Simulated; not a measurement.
Rough cost of magnetic runs on Cr (Im-3m), 1 thread of Arm Neoverse V1, on a shared host.

```
Cr
1.0
    -1.44195    1.44195    1.44195
     1.44195   -1.44195    1.44195
     1.44195    1.44195   -1.44195
Cr
1
Direct
  0.00000 0.00000 0.00000
```

```json
{"run": "LAPW: free moments", "functional, mesh": "r²SCAN, 16×16×16", "k points solved": "145", "bands": "13", "iterations": "22", "wall time (s)": "50", "peak memory (GiB)": "0.42"}
{"run": "LAPW: no spin polarisation", "functional, mesh": "r²SCAN, 16×16×16", "k points solved": "145", "bands": "11", "iterations": "8", "wall time (s)": "11", "peak memory (GiB)": "0.32"}
{"run": "LAPW: total moment held at 0.05 μB", "functional, mesh": "r²SCAN, 16×16×16", "k points solved": "145", "bands": "12", "iterations": "12", "wall time (s)": "24", "peak memory (GiB)": "0.42"}
{"run": "PAW: total moment held at 0.15 μB", "functional, mesh": "r²SCAN, 16×16×16", "k points solved": "145", "bands": "12", "iterations": "10", "wall time (s)": "9.3", "peak memory (GiB)": "0.33"}
{"run": "PAW: total moment held at 0 μB", "functional, mesh": "r²SCAN, 16×16×16", "k points solved": "145", "bands": "11", "iterations": "8", "wall time (s)": "4.8", "peak memory (GiB)": "0.32"}
{"run": "LAPW: field of 600 T on the spins", "functional, mesh": "r²SCAN, 16×16×16", "k points solved": "145", "bands": "12", "iterations": "14", "wall time (s)": "32", "peak memory (GiB)": "0.4"}
{"run": "LAPW: field of 300 T on the spins", "functional, mesh": "r²SCAN, 16×16×16", "k points solved": "145", "bands": "12", "iterations": "16", "wall time (s)": "33", "peak memory (GiB)": "0.42"}
{"run": "PAW: field of 600 T on the spins", "functional, mesh": "r²SCAN, 16×16×16", "k points solved": "145", "bands": "12", "iterations": "17", "wall time (s)": "12", "peak memory (GiB)": "0.33"}
{"run": "AE-PAW: total moment held at 0.8 μB", "functional, mesh": "r²SCAN, 16×16×16", "k points solved": "145", "bands": "12", "iterations": "12", "wall time (s)": "16", "peak memory (GiB)": "0.56"}
```

(1) Roughly how much dearer is an iteration by LAPW than by PAW among the runs with the first row's mesh and spin treatment (collinear)?

## Answers

(1) About 3 times (medians of wall time over iterations; times from a shared host are rough).
